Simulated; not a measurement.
# Zr₃Al: a fit and a missing row

Zr₃Al, Pm-3m, a = 4.377 Å. The structure is a COD entry; whether it is the stable form wasn't checked. The program: r2SCAN, PAW, 500 eV, Γ-centred 10×10×10 mesh on 4 atoms, Gaussian smearing 0.10 eV; no spin polarisation. Symmetry fixes shape and atoms, so the cell is only scaled; pressure is positive in compression.

```tsv
V (Å³/atom)	P (GPa)
19.703	7.03
20.332	3.26
20.961	-0.02
21.590	?
22.219	-5.36
```

Take V0 = 20.961 Å³/atom, count pressures from its P0 = -0.02 GPa, fit the third-order Birch–Murnaghan form to the other rows, and predict the missing pressure.

With the Eulerian strain f = ½[(V0/V)^(2/3) − 1] and y = (P − P0)/[3f(1 + 2f)^(5/2)], the form is the line y = B0 + 1.5 B0 (B0′ − 4) f. Rows (f, y): 0.02106, 100.7; 0.01026, 101.3; -0.01906, 102.9. Means f = 0.004087, y = 101.63; Σ(Δf)² = 0.0008620, ΣΔfΔy = -0.04722; the slope is their ratio. y = 101.9 − 54.78 f GPa, so B0 = 101.9 GPa and B0′ = 4 + 2 × (-54.78)/(3 × 101.9) = 3.64. At V = 21.590, f = -0.00976, y = 102.43 and P = -2.88 GPa. The run gave -2.87 GPa, so the fit is 0.01 GPa too low, a small miss on the scale of the series.

Cost: 5 runs of about 1.7 core-minutes in all, on AMD EPYC 7R43 (Zen 3) (shared hosts).